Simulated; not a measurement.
# K2NiO2: does the functional change the magnetic order?

```yaml
crystal:
  lattice:
    - [-3.95280, 3.95280, 12.83840]
    - [1.97640, -1.97640, 6.41920]
    - [1.97640, 1.97640, -6.41920]
  atoms:
    - { symbol: K, position: [0.32870, 0.65740, 0.00000] }
    - { symbol: K, position: [0.17130, 0.34260, 0.00000] }
    - { symbol: Ni, position: [0.00000, 0.00000, 0.00000] }
    - { symbol: O, position: [0.43430, 0.86860, 0.00000] }
    - { symbol: O, position: [0.06570, 0.13140, 0.00000] }
    - { symbol: K, position: [0.82870, 0.65740, 0.00000] }
    - { symbol: K, position: [0.67130, 0.34260, 0.00000] }
    - { symbol: Ni, position: [0.50000, 0.00000, 0.00000] }
    - { symbol: O, position: [0.93430, 0.86860, 0.00000] }
    - { symbol: O, position: [0.56570, 0.13140, 0.00000] }
```

The same starts (parallel, antiparallel patterns that fit this cell, and no moments) were run with plane-wave PAW DFT (atoms fixed, collinear spin, no spin-orbit coupling; 4×8×8 Γ-centred mesh, fermi-dirac occupations of width 0.050 eV) at these levels: r2SCAN, 500 eV; r2SCAN with U_eff = 2.5 eV on Ni d (all-electron-ortho-atomic projectors), 500 eV.

Question: Which order does each level favour, and how strongly?

Answer: The runs give, at zero smearing:

```json
{"level": "r2SCAN", "lowest state": "antiparallel, compensated", "mean moment on Ni (μB)": "1.29", "parallel less best compensated antiparallel (meV per Ni)": "+5", "gain over no moments (meV per Ni)": "1165"}
{"level": "r2SCAN + U", "lowest state": "antiparallel, compensated", "mean moment on Ni (μB)": "1.36", "parallel less best compensated antiparallel (meV per Ni)": "+4", "gain over no moments (meV per Ni)": "1623"}
```

Site moments are taken in small spheres that don't touch (radius about 0.4 of the atom's shortest bond), so those of the magnetic atoms read low. Only r2SCAN resolves the two orders, and it favours antiparallel moments: the difference runs from +4 to +5 meV per Ni.

The cell is that of a Crystallography Open Database entry, unchanged but doubled along one cell vector so that moments can oppose.

Caveats: only orders that fit this cell were tried, so the true order may need a larger cell or canted moments; atoms and cell are held at the entry's values; differences under about 5 meV per magnetic atom weren't tested against a denser mesh or another U, and are taken as unresolved; the U is a value in common use, not computed for this crystal; the state without moments isn't the paramagnet, so the last column is no ordering energy, and a U inflates it.
